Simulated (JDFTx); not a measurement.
HfH2:

```
Hf H
1.0
    -1.73900    1.73900    2.18050
     1.73900   -1.73900    2.18050
     1.73900    1.73900   -2.18050
Hf H
1 2
Direct
  0.00000 0.00000 0.00000
  0.25000 0.75000 0.50000
  0.75000 0.25000 0.50000
```

- Program: JDFTx 1.7.0 (patched build)
- Task: single point
- Functional: PBE
- Potentials or basis: PseudoDojo-SR-PBE-0.5-standard
- Cutoff: 980 eV
- Density cutoff: 7837 eV
- k mesh: 11 × 11 × 11
- Occupations: fermi-dirac, width 0.05 eV
- Spin: no spin polarisation

On this cell: pressure -0.7 GPa; largest force under 0.003 eV/Å; band gap on the k mesh none (metal or under the smearing width).

The same run follows on a disturbed copy (atoms moved at random, drawn with an rms of 0.05 Å):

```
Hf H
1.0
    -1.73900    1.73900    2.18050
     1.73900   -1.73900    2.18050
     1.73900    1.73900   -2.18050
Hf H
1 2
Direct
  0.98885 0.99841 0.99184
  0.26269 0.74620 0.49430
  0.73926 0.23393 0.47359
```

Problem. What does the disturbed cell give?

Solution. The energy (extrapolated to zero smearing) moves by +6.9 meV/atom; pressure -0.4 GPa; largest force 0.489 eV/Å; band gap on the k mesh none (metal or under the smearing width).

Forces on the atoms (eV/Å):
```
Hf  -0.358  0.200  0.266
H    0.115 -0.269 -0.234
H    0.243  0.069 -0.033
```

Stress tensor (GPa, compression positive):
```
-0.87  0.03 -0.65
 0.03  0.44  1.60
-0.65  1.60 -0.77
```

Run times: of two timed runs behind this (PBE single point; inputs of 3 atoms), the shorter took 2.1 min of wall time and the longer 12 min, on one thread of Arm Neoverse V1. Launch command: `jdftx -c 1 -i HfH2.in -o HfH2.out`. The hosts were shared, so the times are rough.
